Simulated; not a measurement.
A run of the program is set up as follows.

File input.yaml:

```yaml
crystal:
  lattice:
    - [4.4620250523, 0.0, 0.0]
    - [-2.2310125262, 3.8642270477, 0.0]
    - [0.0, 0.0, 6.05529259]
  atoms:
    - { symbol: Ba, position: [0.3333333333, 0.6666666667, 0.25] }
    - { symbol: Ba, position: [0.6666666667, 0.3333333333, 0.75] }
    - { symbol: H, position: [0.0, 0.0, 0.0] }
    - { symbol: H, position: [0.0, 0.0, 0.5] }
    - { symbol: H, position: [0.6666666667, 0.3333333333, 0.25] }
    - { symbol: H, position: [0.3333333333, 0.6666666667, 0.75] }
hamiltonian:
  xc: rpbe
  pseudopotentials: { kind: paw }
kpoints:
  mp_grid: { grid: [7, 7, 5] }
scf:
  occupations: { method: fermi_dirac, width: 0.05 }
output:
  forces: true
  stress: true
  write_density: true
  write_potential: true
  elf: true
  volumetric_format: npy
relax:
  f_tol: 0.01
  max_steps: 40
  cell: { stress_tol: 0.05 }
```

Potentials or basis: built-in PAW.

Command:

```sh
$ dft run input.yaml --threads 2 --pin off --max-ram 5632MiB --backend cpu --events-out ev --progress --plain --runs-dir out
```

Question: Estimate the relaxed cell.

Answer: a = 4.479 Å, b = 4.479 Å, c = 6.259 Å, α = 90.00°, β = 90.00°, γ = 120.00°.

Question: Estimate the space group after relaxing (to 0.05 Å).

Answer: P6_3/mmc (No. 194).

The path:
| step | energy change (eV) | largest force (eV/Å) | volume (Å³) |
| --- | --- | --- | --- |
| 1 | 0.0000 | 0.0000 | 104.41 |
| 2 | -0.0098 | 0.0000 | 109.12 |
| 3 | -0.0129 | 0.0000 | 108.51 |
| 4 | -0.0133 | 0.0000 | 108.58 |
| 5 | -0.0153 | 0.0000 | 108.58 |
| 6 | -0.0153 | 0.0000 | 108.76 |
| 7 | -0.0153 | 0.0000 | 108.76 |

Caveat: the plane-wave basis is chosen anew once the cell has moved, so the energies of steps on either side of that aren't comparable; the PAW data sets come from PBE, with cores solved anew for the run's functional, which leaves a small shift of forces and pressure.

The RPBE cell relaxation behind this (6 atoms in its input) took 3.1 s of wall time on 2 threads of AMD EPYC 9R45 (Zen 5), with a peak memory of 0.45 GiB. The host was shared with other jobs. The program was a development build.
